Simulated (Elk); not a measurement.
**Density of states of ZrC**

```cif
data_structure
_symmetry_space_group_name_H-M 'P6_3/mmc'
_symmetry_Int_Tables_number 194
_cell_length_a 3.3915
_cell_length_b 3.3915
_cell_length_c 5.2901
_cell_angle_alpha 90.000
_cell_angle_beta 90.000
_cell_angle_gamma 120.000
_cell_volume 52.69
loop_
_atom_site_label
_atom_site_type_symbol
_atom_site_symmetry_multiplicity
_atom_site_Wyckoff_symbol
_atom_site_fract_x
_atom_site_fract_y
_atom_site_fract_z
_atom_site_occupancy
Zr1 Zr 2 c 0.33333 0.66667 0.25000 1
C1 C 2 a 0.00000 0.00000 0.00000 1
```

The runs use the primitive cell with vectors (3.391, 0.000, 0.000), (-1.696, 2.937, 0.000), (0.000, 0.000, 5.290) Å, to which the k mesh refers.

The structure is hexagonal, space group P6_3/mmc (No. 194). The conventional cell has a = 3.391 Å, b = 3.391 Å, c = 5.290 Å, α = 90.00°, β = 90.00°, γ = 120.00°. Around Zr (site symmetry -6m2) lie 6 C at 2.36 Å. C (site symmetry -3m) is surrounded by 6 Zr at 2.36 Å and 2 C at 2.65 Å.

Structure from Materials Project entry mp-1014307 (possibly hypothetical), not relaxed further.

Theory: DFT, PBE, all-electron APW+lo, Dirac cores, scalar-relativistic bands (Elk 11.2.3 with local patches).

Settings: a Γ-centred 10×10×6 k mesh, Fermi–Dirac smearing of 0.0816 eV, R·Kmax = 8 on the mean sphere radius, lmax = 10, no spin polarisation; no run of a second program bears this one out, and levels, gaps and moments can depend on Elk's basis and start.

States per eV and cell, averaged over 0.6 eV, from -11.9 to 6.4 eV, with energies (bin centres) from the Fermi level; empty bins are left out. The partial columns, the largest 4 alone, are parts inside the muffin-tin spheres by angular momentum, or the part between the spheres (interstitial), summed over atoms of an element.

| E (eV) | total | Zr d | interstitial | C p | C s |
| --- | --- | --- | --- | --- | --- |
| -11.7 | 0.16 | 0.00 | 0.07 | 0.00 | 0.07 |
| -11.1 | 0.49 | 0.01 | 0.20 | 0.00 | 0.23 |
| -10.5 | 1.27 | 0.04 | 0.48 | 0.01 | 0.62 |
| -10.0 | 2.79 | 0.17 | 0.99 | 0.02 | 1.42 |
| -9.4 | 1.82 | 0.15 | 0.62 | 0.01 | 0.96 |
| -8.8 | 0.36 | 0.02 | 0.12 | 0.00 | 0.20 |
| -8.2 | 0.03 | 0.00 | 0.01 | 0.00 | 0.01 |
| -5.9 | 0.03 | 0.00 | 0.02 | 0.01 | 0.00 |
| -5.3 | 0.45 | 0.06 | 0.22 | 0.12 | 0.01 |
| -4.8 | 1.38 | 0.20 | 0.67 | 0.36 | 0.02 |
| -4.2 | 2.39 | 0.38 | 1.11 | 0.67 | 0.03 |
| -3.6 | 3.08 | 0.58 | 1.34 | 0.92 | 0.03 |
| -3.0 | 3.89 | 0.93 | 1.57 | 1.20 | 0.02 |
| -2.4 | 3.64 | 0.83 | 1.46 | 1.15 | 0.01 |
| -1.9 | 3.32 | 0.72 | 1.39 | 0.98 | 0.01 |
| -1.3 | 1.35 | 0.40 | 0.53 | 0.36 | 0.01 |
| -0.7 | 0.89 | 0.32 | 0.35 | 0.19 | 0.00 |
| -0.1 | 0.43 | 0.17 | 0.16 | 0.10 | 0.00 |
| 0.5 | 1.63 | 0.55 | 0.56 | 0.45 | 0.01 |
| 1.0 | 1.78 | 0.60 | 0.62 | 0.49 | 0.01 |
| 1.6 | 1.21 | 0.60 | 0.41 | 0.15 | 0.01 |
| 2.2 | 1.66 | 0.95 | 0.51 | 0.15 | 0.01 |
| 2.8 | 1.73 | 1.04 | 0.48 | 0.14 | 0.01 |
| 3.3 | 2.56 | 1.63 | 0.63 | 0.20 | 0.03 |
| 3.9 | 3.81 | 2.33 | 0.91 | 0.36 | 0.08 |
| 4.5 | 3.19 | 1.91 | 0.75 | 0.29 | 0.12 |
| 5.1 | 3.40 | 1.97 | 0.79 | 0.34 | 0.15 |
| 5.7 | 2.87 | 1.63 | 0.62 | 0.41 | 0.08 |
| 6.2 | 4.33 | 2.54 | 0.83 | 0.61 | 0.18 |

(1) Which of the resolved shells contributes most within 0.3 eV of the Fermi level?

(2) Where is the centre of the filled Zr d states between -15 eV and the top of the filled states?

Answers

(1) Zr d, with 37 % of all states there; C p follows with 24 %.

(2) -3.20 eV from the Fermi level.

Time and hardware: the Elk run behind this (4 atoms in its input) took 2.4 min on one thread of Intel Xeon Platinum 8488C (Sapphire Rapids). Launch command: `OMP_NUM_THREADS=1 elk`. The host was shared with other jobs, which can slow a run.
